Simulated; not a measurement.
EuSe, DFT, PBEsol, PAW with the program's default frozen-core files, scalar-relativistic, run on 1 thread of AMD EPYC 9R45 (Zen 5) on a shared host.

Structure from Materials Project entry mp-21009 (possibly hypothetical), not relaxed further. The listed cell was then made from it by scaling, straining or moving an atom.

Command: `dft run input.yaml --threads 1 --pin off --max-ram 3072MiB --backend cpu --events-out ev --progress --plain --runs-dir out`

```yaml
crystal:
  lattice:
    - [0.0, 3.0846627816, 3.0846627816]
    - [3.0846627816, 0.0, 3.0846627816]
    - [3.0846627816, 3.0846627816, 0.0]
  atoms:
    - { symbol: Eu, position: [0.0, 0.0, 0.0], spin: 7.0 }
    - { symbol: Se, position: [0.5, 0.5, 0.5] }
magnetization:
  spin_polarized: true
kpoints:
  mp_grid: { grid: [9, 9, 9] }
scf:
  occupations: { method: fermi_dirac, width: 0.03 }
hamiltonian:
  xc: pbesol
  pseudopotentials: { kind: paw }
output:
  forces: true
  stress: true
  eigenvalues: true
  efg: { contact_densities: true }
  write_density: true
  write_potential: true
  elf: true
  volumetric_format: npy
```

Task: How large is the problem that the program sets up?

Result: 35 irreducible k-points, 1139 plane waves at Γ, 24 bands.

Task: About how long does it take?

Result: 6 s of wall time for 13 SCF iterations. Times on shared machines scatter by tens of per cent.

Task: And the same cell and mesh by full-potential LAPW, asked for forces, stress, eigenvalues, on the same hardware?

Result: 18 s.
